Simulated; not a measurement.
A relaxation computed with an electronic-structure code, from input to last step.

```yaml
crystal:
  lattice:
    - [3.8482324244, 0.0, 0.0]
    - [0.0, 3.8482324244, 0.0]
    - [0.0, 0.0, 3.8482324244]
  atoms:
    - { symbol: Ca, position: [0.0, 0.0, 0.0] }
    - { symbol: Cd, position: [0.5, 0.5, 0.5] }
basis:
  ecutwfc: 420
kpoints:
  mp_grid: { grid: [12, 12, 12] }
hamiltonian:
  xc: pbe
  dispersion: d3bj
scf:
  occupations: { method: gaussian, width: 0.1 }
output:
  forces: true
  stress: true
  eigenvalues: true
relax:
  adjacent_minimum: "off"
  f_tol: 0.005
  max_steps: 50
  cell: { stress_tol: 0.05 }
```

```bash
dft run input.yaml --threads 1 --pin off --max-ram 2560MiB --backend cpu --events-out ev --progress --plain --runs-dir out
```

The calculation used DFT PBE+D3(BJ), scalar-relativistic, plane waves, PAW.

Of 5 frames 5 are shown, positions in Å and forces in eV/Å; the SCF threshold varies from step to step. Steps run on the plane waves of an earlier cell, with a Pulay correction in the pressure. The basis is chosen afresh for the last frame, the zero of the energies, and at times for earlier ones too; energy and pressure step there, also at an unchanged geometry.

```xyz
2
Lattice="3.8482 0.0000 0.0000 0.0000 3.8482 0.0000 0.0000 0.0000 3.8482" Properties=species:S:1:pos:R:3:forces:R:3 pbc="T T T" step=1 free_energy_over_end_meV_per_atom=9.98 pressure_GPa=-1.85
Ca    0.0000    0.0000    0.0000    0.0000    0.0000    0.0000
Cd    1.9241    1.9241    1.9241    0.0000    0.0000    0.0000
2
Lattice="3.7918 0.0000 0.0000 0.0000 3.7918 0.0000 0.0000 0.0000 3.7918" Properties=species:S:1:pos:R:3:forces:R:3 pbc="T T T" step=2 free_energy_over_end_meV_per_atom=0.43 pressure_GPa=-0.52
Ca    0.0000    0.0000    0.0000    0.0000    0.0000    0.0000
Cd    1.8959    1.8959    1.8959    0.0000    0.0000    0.0000
2
Lattice="3.7707 0.0000 0.0000 0.0000 3.7707 0.0000 0.0000 0.0000 3.7707" Properties=species:S:1:pos:R:3:forces:R:3 pbc="T T T" step=3 free_energy_over_end_meV_per_atom=-0.31 pressure_GPa=0.06
Ca    0.0000    0.0000    0.0000    0.0000    0.0000    0.0000
Cd    1.8853    1.8853    1.8853    0.0000    0.0000    0.0000
2
Lattice="3.7728 0.0000 0.0000 0.0000 3.7728 0.0000 0.0000 0.0000 3.7728" Properties=species:S:1:pos:R:3:forces:R:3 pbc="T T T" step=4 free_energy_over_end_meV_per_atom=-0.31 pressure_GPa=0.00
Ca    0.0000    0.0000    0.0000    0.0000    0.0000    0.0000
Cd    1.8864    1.8864    1.8864    0.0000    0.0000    0.0000
2
Lattice="3.7728 0.0000 0.0000 0.0000 3.7728 0.0000 0.0000 0.0000 3.7728" Properties=species:S:1:pos:R:3:forces:R:3 pbc="T T T" step=5 free_energy_over_end_meV_per_atom=0.00 pressure_GPa=0.00
Ca    0.0000    0.0000    0.0000    0.0000    0.0000    0.0000
Cd    1.8864    1.8864    1.8864    0.0000    0.0000    0.0000
```

Time: 25 s on 1 thread of Arm Neoverse V1, on a shared host, peak memory 0.37 GiB.